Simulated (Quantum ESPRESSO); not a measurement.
# TlBi2 (P6/mmm) in Quantum ESPRESSO: further runs

One crystal, TlBi2, is run at these levels: PBE, LDA; tasks: phonons, energy-loss spectrum.

All numbers are computed with Quantum ESPRESSO 7.5; they aren't measurements. Logs are shortened: lines on timing, memory, paths and dates and some standing lists are left out, and cuts for length are marked.

### 1 The structure

Symmetry: P6/mmm, No. 191, hexagonal system. Conventional cell: a = 5.709 Å, b = 5.709 Å, c = 3.394 Å, α = 90.00°, β = 90.00°, γ = 120.00°. Bi (site symmetry -6m2) has 5 Bi at 3.30 to 3.39 Å and 6 Tl at 3.71 Å as nearest neighbours. Tl (site symmetry 6/mmm) is surrounded by 2 Tl at 3.39 Å and 12 Bi at 3.71 Å.

The cell is a database's computed one.

### 2 Phonons, PBE

Contents of pw.in:

```
&CONTROL
  calculation = 'scf'
  prefix = 'pwscf'
  outdir = './tmp'
  pseudo_dir = './pseudo'
  tprnfor = .true.
  tstress = .true.
  disk_io = 'low'
/
&SYSTEM
  ibrav = 0
  nat = 3
  ntyp = 2
  ecutwfc = 36
  ecutrho = 216
  nbnd = 30
  occupations = 'smearing'
  smearing = 'gaussian'
  degauss = 0.00999582
/
&ELECTRONS
  conv_thr = 6d-10
  electron_maxstep = 120
  mixing_beta = 0.5
/
ATOMIC_SPECIES
Bi   208.9804 Bi.GGA_PBE-JTH.UPF
Tl   204.3800 Tl.GGA_PBE-JTH.UPF
CELL_PARAMETERS angstrom
   5.7086645028    0.0000000000    0.0000000000
  -2.8543322514    4.9438484811    0.0000000000
   0.0000000000    0.0000000000    3.3937555800
ATOMIC_POSITIONS crystal
Bi     0.3333333333    0.6666666667    0.5000000000
Bi     0.6666666667    0.3333333333    0.5000000000
Tl     0.0000000000    0.0000000000    0.0000000000
K_POINTS automatic
5 5 7 0 0 0
```

Contents of relax.in:

```
&CONTROL
  calculation = 'vc-relax'
  prefix = 'pwscf'
  outdir = './tmp'
  pseudo_dir = './pseudo'
  tprnfor = .true.
  tstress = .true.
  disk_io = 'low'
  nstep = 40
  forc_conv_thr = 0.0001
  etot_conv_thr = 1d-06
/
&SYSTEM
  ibrav = 0
  nat = 3
  ntyp = 2
  ecutwfc = 36
  ecutrho = 216
  nbnd = 30
  occupations = 'smearing'
  smearing = 'gaussian'
  degauss = 0.00999582
/
&ELECTRONS
  conv_thr = 6d-10
  electron_maxstep = 120
  mixing_beta = 0.5
/
&IONS
  ion_dynamics = 'bfgs'
/
&CELL
  cell_dynamics = 'bfgs'
  press = 0
  press_conv_thr = 0.2
/
ATOMIC_SPECIES
Bi   208.9804 Bi.GGA_PBE-JTH.UPF
Tl   204.3800 Tl.GGA_PBE-JTH.UPF
CELL_PARAMETERS angstrom
   5.7086645028    0.0000000000    0.0000000000
  -2.8543322514    4.9438484811    0.0000000000
   0.0000000000    0.0000000000    3.3937555800
ATOMIC_POSITIONS crystal
Bi     0.3333333333    0.6666666667    0.5000000000
Bi     0.6666666667    0.3333333333    0.5000000000
Tl     0.0000000000    0.0000000000    0.0000000000
K_POINTS automatic
5 5 7 0 0 0
```

Contents of scf2.in:

```
&CONTROL
  calculation = 'scf'
  prefix = 'pwscf'
  outdir = './tmp'
  pseudo_dir = './pseudo'
  tprnfor = .true.
  tstress = .true.
  disk_io = 'low'
/
&SYSTEM
  ibrav = 0
  nat = 3
  ntyp = 2
  ecutwfc = 36
  ecutrho = 216
  nbnd = 30
  occupations = 'smearing'
  smearing = 'gaussian'
  degauss = 0.00999582
/
&ELECTRONS
  conv_thr = 1d-13
  electron_maxstep = 120
  mixing_beta = 0.5
  startingpot = 'file'
  startingwfc = 'file'
/
ATOMIC_SPECIES
Bi   208.9804 Bi.GGA_PBE-JTH.UPF
Tl   204.3800 Tl.GGA_PBE-JTH.UPF
CELL_PARAMETERS angstrom
   5.7129175408    0.0000000000    0.0000000000
  -2.8564587704    4.9475317200    0.0000000000
   0.0000000000    0.0000000000    3.3243848811
ATOMIC_POSITIONS crystal
Bi     0.3333333333    0.6666666667    0.5000000000
Bi     0.6666666667    0.3333333333    0.5000000000
Tl     0.0000000000    0.0000000000    0.0000000000
K_POINTS automatic
5 5 7 0 0 0
```

Contents of ph.in:

```
phonons of TlBi2
&INPUTPH
  prefix = 'pwscf'
  outdir = './tmp'
  tr2_ph = 1d-16
  fildyn = 'dyn'
  niter_ph = 60
  alpha_mix(1) = 0.4
/
0.0000000000 0.0000000000 0.0000000000
```

Contents of dynmat.in:

```
&INPUT
  fildyn = 'dyn'
  asr = 'crystal'
  filout = 'dynmat.disp'
  fileig = 'dynmat.eig'
/
```

Potentials or basis: JTH 2.0 PBE.

Command:

```
> OMP_NUM_THREADS=1 pw.x -in pw.in > pw.out
> OMP_NUM_THREADS=1 pw.x -in relax.in > relax.out
> OMP_NUM_THREADS=1 pw.x -in scf2.in > scf2.out
> OMP_NUM_THREADS=1 ph.x -in ph.in > ph.out
> OMP_NUM_THREADS=1 dynmat.x -in dynmat.in > dynmat.out
```

pw.out:

```text
This program is part of the open-source Quantum ESPRESSO suite
     for quantum simulation of materials; please cite
         "P. Giannozzi et al., J. Phys.:Condens. Matter 21 395502 (2009);
         "P. Giannozzi et al., J. Phys.:Condens. Matter 29 465901 (2017);
         "P. Giannozzi et al., J. Chem. Phys. 152 154105 (2020);
     in publications or presentations arising from this work. More details at

     file Bi.GGA_PBE-JTH.UPF: wavefunction(s)  6S 0S 6P 0P 5D 0D renormalized
     file Tl.GGA_PBE-JTH.UPF: wavefunction(s)  0S 6P 0P 5D 0D renormalized
     Message from routine setup:
     using ibrav=0 with symmetry is DISCOURAGED, use correct ibrav instead

     G-vector sticks info
     --------------------
     sticks:   dense  smooth     PW     G-vecs:    dense   smooth      PW
     Sum        1735    1159    349                34681    18799    3037

     Using Slab Decomposition

     bravais-lattice index     =            0
     lattice parameter (alat)  =      10.7878  a.u.
     unit-cell volume          =     646.3635 (a.u.)^3
     number of atoms/cell      =            3
     number of atomic types    =            2
     number of electrons       =        43.00
     number of Kohn-Sham states=           30
     kinetic-energy cutoff     =      36.0000  Ry
     charge density cutoff     =     216.0000  Ry
     scf convergence threshold =      6.0E-10
     mixing beta               =       0.5000
     number of iterations used =            8  plain     mixing
     Exchange-correlation= SLA PW PBX PBC
                           (   1   4   3   4   0   0   0)

     celldm(1)=  10.787812  celldm(2)=   0.000000  celldm(3)=   0.000000
     celldm(4)=   0.000000  celldm(5)=   0.000000  celldm(6)=   0.000000

     crystal axes: (cart. coord. in units of alat)
               a(1) = (   1.000000   0.000000   0.000000 )
               a(2) = (  -0.500000   0.866025   0.000000 )
               a(3) = (   0.000000   0.000000   0.594492 )

     reciprocal axes: (cart. coord. in units 2 pi/alat)
               b(1) = (  1.000000  0.577350 -0.000000 )
               b(2) = (  0.000000  1.154701  0.000000 )
               b(3) = (  0.000000 -0.000000  1.682108 )

     PseudoPot. # 1 for Bi read from file:
     Bi.GGA_PBE-JTH.UPF
     Pseudo is Projector augmented-wave + core cor, Zval = 15.0
     Generated using ATOMPAW code
     Shape of augmentation charge: BESSEL
     Using radial grid of 1131 points,  6 beta functions with:
                l(1) =   0
                l(2) =   0
                l(3) =   1
                l(4) =   1
                l(5) =   2
                l(6) =   2
     Q(r) pseudized with 0 coefficients

     PseudoPot. # 2 for Tl read from file:
     Tl.GGA_PBE-JTH.UPF
     Pseudo is Projector augmented-wave + core cor, Zval = 13.0
     Generated using ATOMPAW code
     Shape of augmentation charge: BESSEL
     Using radial grid of 1129 points,  6 beta functions with:
                l(1) =   0
                l(2) =   0
                l(3) =   1
                l(4) =   1
                l(5) =   2
                l(6) =   2
     Q(r) pseudized with 0 coefficients

     atomic species   valence    mass     pseudopotential
     Bi               15.00   208.98040     Bi( 1.00)
     Tl               13.00   204.38000     Tl( 1.00)

     24 Sym. Ops., with inversion, found

   Cartesian axes

     site n.     atom                  positions (alat units)
         1        Bi     tau(   1) = (  -0.0000000   0.5773503   0.2972460  )
         2        Bi     tau(   2) = (   0.5000000   0.2886751   0.2972460  )
         3        Tl     tau(   3) = (   0.0000000   0.0000000   0.0000000  )

     number of k points=    20  Gaussian smearing, width (Ry)=  0.0100
                       cart. coord. in units 2pi/alat
        k(    1) = (   0.0000000   0.0000000   0.0000000), wk =   0.0114286
        k(    2) = (   0.0000000   0.0000000   0.2403012), wk =   0.0228571
        k(    3) = (   0.0000000   0.0000000   0.4806024), wk =   0.0228571
        k(    4) = (   0.0000000   0.0000000   0.7209036), wk =   0.0228571
        k(    5) = (   0.0000000   0.2309401   0.0000000), wk =   0.0685714
        k(    6) = (   0.0000000   0.2309401   0.2403012), wk =   0.1371429
[... 12 lines left out ...]
        k(   19) = (   0.2000000   0.5773503   0.4806024), wk =   0.1371429
        k(   20) = (   0.2000000   0.5773503   0.7209036), wk =   0.1371429

     Dense  grid:    34681 G-vectors     FFT dimensions: (  54,  54,  32)

     Smooth grid:    18799 G-vectors     FFT dimensions: (  45,  45,  25)

     Initial potential from superposition of free atoms

     starting charge      42.9935, renormalised to      43.0000
     Starting wfcs are   54 randomized atomic wfcs

     Self-consistent Calculation

     iteration #  1     ecut=    36.00 Ry     beta= 0.50
     Davidson diagonalization with overlap
     ethr =  1.00E-02,  avg # of iterations =  9.8

     Threshold (ethr) on eigenvalues was too large:
     Diagonalizing with lowered threshold

     Davidson diagonalization with overlap
     c_bands:  1 eigenvalues not converged
     c_bands:  1 eigenvalues not converged
     c_bands:  1 eigenvalues not converged
     c_bands:  1 eigenvalues not converged
     c_bands:  1 eigenvalues not converged
     ethr =  1.48E-05,  avg # of iterations = 14.8

     total energy              =   -2649.52182299 Ry
     estimated scf accuracy    <       0.00755488 Ry

     iteration #  2     ecut=    36.00 Ry     beta= 0.50
     Davidson diagonalization with overlap
     ethr =  1.76E-05,  avg # of iterations =  3.1

     total energy              =   -2649.52311808 Ry
     estimated scf accuracy    <       0.00072626 Ry

     iteration #  3     ecut=    36.00 Ry     beta= 0.50
     Davidson diagonalization with overlap
     c_bands:  1 eigenvalues not converged
     ethr =  1.69E-06,  avg # of iterations =  6.3

     total energy              =   -2649.52327765 Ry
     estimated scf accuracy    <       0.00012143 Ry

     iteration #  4     ecut=    36.00 Ry     beta= 0.50
     Davidson diagonalization with overlap
     c_bands:  1 eigenvalues not converged
     ethr =  2.82E-07,  avg # of iterations =  4.3

     total energy              =   -2649.52331322 Ry
     estimated scf accuracy    <       0.00002118 Ry

     iteration #  5     ecut=    36.00 Ry     beta= 0.50
     Davidson diagonalization with overlap
     ethr =  4.93E-08,  avg # of iterations =  4.8

     total energy              =   -2649.52332087 Ry
     estimated scf accuracy    <       0.00000141 Ry

     iteration #  6     ecut=    36.00 Ry     beta= 0.50
     Davidson diagonalization with overlap
     ethr =  3.29E-09,  avg # of iterations =  6.5

     total energy              =   -2649.52332245 Ry
     estimated scf accuracy    <       0.00000121 Ry

     iteration #  7     ecut=    36.00 Ry     beta= 0.50
     Davidson diagonalization with overlap
     ethr =  2.83E-09,  avg # of iterations =  2.0

     total energy              =   -2649.52332268 Ry
     estimated scf accuracy    <       0.00000003 Ry

     iteration #  8     ecut=    36.00 Ry     beta= 0.50
     Davidson diagonalization with overlap
     ethr =  6.15E-11,  avg # of iterations =  7.0

     total energy              =   -2649.52332272 Ry
     estimated scf accuracy    <          6.0E-09 Ry

     iteration #  9     ecut=    36.00 Ry     beta= 0.50
     Davidson diagonalization with overlap
     ethr =  1.39E-11,  avg # of iterations =  3.6

     End of self-consistent calculation

          k = 0.0000 0.0000 0.0000 (  2323 PWs)   bands (ev):

   -12.8037 -12.7054 -12.6968 -12.6968 -12.6422 -12.6422 -12.6146 -12.6146
   -12.5931 -12.5931  -2.5969  -1.4716  -1.1998  -1.1998  -1.0516  -1.0516
     0.3278   4.2384   7.1038   7.1038   8.4084   8.4084  12.4438  15.5403
    16.7489  16.7489  16.7599  18.9905  20.8785  20.9087

          k = 0.0000 0.0000 0.2403 (  2346 PWs)   bands (ev):

   -12.7687 -12.6959 -12.6959 -12.6682 -12.6554 -12.6554 -12.6142 -12.6142
   -12.6040 -12.6040  -2.3741  -1.3636  -1.1899  -1.1899  -1.0996  -1.0996
     0.5328   4.3873   7.3153   7.3153   8.7303   8.7303  10.4768  13.4927
    16.4940  16.4940  16.4948  18.6213  18.6213  19.3213

          k = 0.0000 0.0000 0.4806 (  2382 PWs)   bands (ev):

   -12.6938 -12.6938 -12.6916 -12.6842 -12.6842 -12.6281 -12.6281 -12.6115
   -12.6115 -12.5853  -1.7673  -1.2030  -1.2030  -1.1679  -1.1679  -1.1217
     1.0894   4.6389   7.8699   7.8699   8.2243   9.6567   9.6567  10.6232
    13.1764  15.0497  15.0497  16.2045  16.2045  20.0508

          k = 0.0000 0.0000 0.7209 (  2382 PWs)   bands (ev):

   -12.7075 -12.7075 -12.6908 -12.6908 -12.6464 -12.6464 -12.6297 -12.6096
   -12.6096 -12.5171  -1.2825  -1.2825  -1.1500  -1.1500  -1.0887  -0.9329
     1.6970   4.2749   7.9508   8.4451   8.4451   8.7317  10.5452  11.0789
    11.0789  13.0325  13.0325  14.6880  14.6880  21.0826

          k = 0.0000 0.2309 0.0000 (  2340 PWs)   bands (ev):

   -12.7998 -12.7366 -12.7143 -12.6796 -12.6439 -12.6391 -12.6046 -12.5973
   -12.5966 -12.5919  -2.4018  -1.4715  -1.2486  -1.1928  -1.0531  -1.0519
     0.0628   3.7841   6.4509   7.2515   9.5269  10.0488  12.6853  14.5635
    15.1866  15.9330  16.9563  18.4412  19.4656  19.8415

          k = 0.0000 0.2309 0.2403 (  2349 PWs)   bands (ev):

   -12.7665 -12.7198 -12.7132 -12.6587 -12.6568 -12.6518 -12.6083 -12.6030
   -12.6019 -12.5951  -2.1874  -1.3639  -1.2263  -1.1839  -1.1001  -1.0925
     0.2522   3.9861   6.7123   7.4675   9.7933  10.0289  10.9654  13.0812
    14.4392  15.7965  16.3381  18.2797  18.8619  19.4992

          k = 0.0000 0.2309 0.4806 (  2366 PWs)   bands (ev):

   -12.7106 -12.7100 -12.6908 -12.6859 -12.6802 -12.6317 -12.6264 -12.5986
   -12.5930 -12.5816  -1.6414  -1.2052  -1.1896  -1.1636  -1.1608  -1.0915
     0.7794   4.4764   7.4122   7.6323   8.5207  10.2415  10.5372  11.1534
    12.4299  14.4913  15.0735  16.7916  16.9527  19.0530
[... 59 lines left out ...]
   -12.7339 -12.7118 -12.7020 -12.6943 -12.6596 -12.6573 -12.6418 -12.5676
   -12.5579 -12.5251  -1.4131  -1.3027  -1.1586  -1.1483  -0.9584  -0.3968
     0.8834   4.8035   6.6329   7.7877   7.8022   9.2829  10.0440  12.4973
    13.1940  13.4986  13.5380  16.2230  17.5338  18.3738

          k = 0.2000 0.5774 0.0000 (  2372 PWs)   bands (ev):

   -12.7817 -12.7749 -12.7521 -12.6542 -12.6482 -12.6259 -12.6127 -12.6126
   -12.5894 -12.5552  -1.6485  -1.4796  -1.4678  -1.1066  -1.0555  -1.0533
    -0.7461   2.7138   6.9079   9.0188   9.2498  12.8491  13.6512  14.0306
    14.0426  14.1248  17.2990  17.3262  17.7714  18.1386

          k = 0.2000 0.5774 0.2403 (  2345 PWs)   bands (ev):

   -12.7573 -12.7510 -12.7436 -12.6611 -12.6407 -12.6370 -12.6230 -12.6063
   -12.5990 -12.5537  -1.5169  -1.3900  -1.3633  -1.1442  -1.1087  -0.9683
    -0.6087   2.9796   7.1502   9.1485   9.4537  11.3537  11.8740  13.0901
    14.2832  14.6274  14.8266  17.8609  18.2994  18.9244

          k = 0.2000 0.5774 0.4806 (  2360 PWs)   bands (ev):

   -12.7498 -12.7125 -12.6942 -12.6904 -12.6641 -12.6482 -12.6217 -12.5916
   -12.5818 -12.5514  -1.3855  -1.2813  -1.1874  -1.1656  -1.1335  -0.5721
    -0.1552   3.7896   7.6466   8.3111   9.1888   9.2566  10.4704  12.4771
    13.7216  14.0020  14.9084  16.8973  18.1823  18.6687

          k = 0.2000 0.5774 0.7209 (  2354 PWs)   bands (ev):

   -12.7463 -12.7137 -12.6990 -12.6853 -12.6684 -12.6654 -12.6397 -12.5551
   -12.5385 -12.5370  -1.4069  -1.3243  -1.1603  -1.1486  -0.9525   0.0127
     0.4123   5.0248   6.5382   7.0091   7.5770   9.4243  11.3574  11.9852
    12.7716  14.3452  14.3807  15.9706  18.1306  19.1899

     the Fermi energy is    10.0968 ev

!    total energy              =   -2649.52332272 Ry
     total all-electron energy =     -2649.523323 Ry
     estimated scf accuracy    <          4.1E-10 Ry
     smearing contrib. (-TS)   =      -0.00128775 Ry
     internal energy E=F+TS    =   -2649.52203497 Ry

     The total energy is F=E-TS. E is the sum of the following terms:
     one-electron contribution =    -104.75507617 Ry
     hartree contribution      =     103.62468406 Ry
     xc contribution           =     -52.27990197 Ry
     ewald contribution        =    -296.91244658 Ry
     one-center paw contrib.   =   -2299.19929431 Ry

     convergence has been achieved in   9 iterations

     Forces acting on atoms (cartesian axes, Ry/au):

     atom    1 type  1   force =     0.00000000    0.00000000   -0.00000000
     atom    2 type  1   force =     0.00000000    0.00000000    0.00000000
     atom    3 type  2   force =     0.00000000    0.00000000    0.00000000

     Total force =     0.000000     Total SCF correction =     0.000000

     Computing stress (Cartesian axis) and pressure

          total   stress  (Ry/bohr**3)                   (kbar)     P=       -9.75
  -0.00002135   0.00000000   0.00000000           -3.14        0.00        0.00
   0.00000000  -0.00002135   0.00000000            0.00       -3.14        0.00
   0.00000000   0.00000000  -0.00015618            0.00        0.00      -22.98

=------------------------------------------------------------------------------=
   JOB DONE.
=------------------------------------------------------------------------------=
```

Run time: 52 min. Hardware: 1 thread of Arm Neoverse N1, shared host; peak memory 0.18 GiB.

What came out:

| Property | Result |
| --- | --- |
| Free energy | -36048.5992 eV |
| Band gap on the k mesh | none (metal or under the smearing width) |
| Highest phonon frequency at Γ | 80 cm⁻¹ |

Phonon frequencies in cm⁻¹ (negative: imaginary):
```
              q point              frequencies
(0.000, 0.000, 0.000)  2 3 3 28 31 59 59 80 80
```

Optical modes at Γ, degenerate ones joined:
| cm⁻¹ | components | symmetry | active in |
| --- | --- | --- | --- |
| 28 | 1 | B1g | silent |
| 31 | 1 | A2u | IR |
| 59 | 2 | E1u | IR |
| 80 | 2 | E2g | Raman |

Caveat: the mesh is thin for the phonons of a metal; the cutoff is too short for stress, so the log's stress isn't used; the cutoff is low for these files, which shifts pressure and relaxed volume; spin-orbit coupling is left out, which moves the levels of the heavy elements.

[end of part 1 of 2]
